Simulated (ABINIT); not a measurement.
NbTe2:

```xyz
3
Lattice="3.7205 0.0000 0.0000 -1.8602 3.2220 0.0000 0.0000 0.0000 7.1483" Properties=species:S:1:pos:R:3 pbc="T T T"
Te    0.0000    2.1480    1.8183
Te    1.8602    1.0740    5.3300
Nb    0.0000    0.0000    0.0000
```

Measurements of this composition are mostly on another form, of space group No. 12.

| Property | Result |
| --- | --- |
| Program | ABINIT 10.8.3 (patched build) |
| Task | relaxation of cell and atoms |
| Functional | PBEsol |
| Potentials or basis | JTH PAW PBE v2.0 |
| Cutoff | 435 eV |
| k mesh | 8 × 8 × 4 |
| Occupations | fermi-dirac, width 0.05 eV |
| Spin | no spin polarisation |

At the start: pressure -3.1 GPa; volume 28.56 Å³/atom.

Where does the relaxation end?

Over 16 steps the energy falls by 26.1 meV/atom and the volume is 25.71 Å³/atom (-10.0 %); space group P-3m1 (No. 164, to 0.05 Å).

Step by step:
```
step  energy change (eV)  largest force (eV/Å)  pressure (GPa)  volume (Å³)
   1              0.0000                0.0960           -3.15        85.69
   2             -0.0150                0.0175           -2.42        84.87
   3             -0.0590                0.2021            0.17        80.33
   4             -0.0641                0.0959           -0.29        78.74
   5             -0.0659                0.0106           -0.16        79.09
   6             -0.0673                0.0275           -0.07        79.10
   7             -0.0723                0.1157            0.13        78.66
   8             -0.0764                0.1387            0.35        77.59
   9             -0.0721                0.0823           -1.27        78.47
  10             -0.0777                0.0893            0.34        77.16
  11             -0.0780                0.0579            0.30        77.06
  12             -0.0782                0.0223            0.20        76.99
  13             -0.0783                0.0083            0.12        77.02
  14             -0.0783                0.0033            0.00        77.12
  15             -0.0783                0.0014           -0.01        77.14
  16             -0.0783                0.0001            0.00        77.14
```

Final structure:
```
CELL_PARAMETERS angstrom
3.63782 0.00000 0.00000
-1.81891 3.15044 0.00000
0.00000 0.00000 6.73097
ATOMIC_POSITIONS crystal
Te 0.33333 0.66667 0.27219
Te 0.66667 0.33333 0.72781
Nb 0.00000 0.00000 0.00000
```

Caveat: the PAW data sets were made with another functional, which shifts forces and pressure a little; this functional lacks dispersion, which binds the layers, so the pressure and a relaxed spacing across them are unreliable.

Run time: the PBEsol cell relaxation behind this (3 atoms in its input) took 10 min of wall time on one thread of Arm Neoverse V2. Launch command: `abinit run.abi > log 2>&1`. The host was shared, so the time is rough.
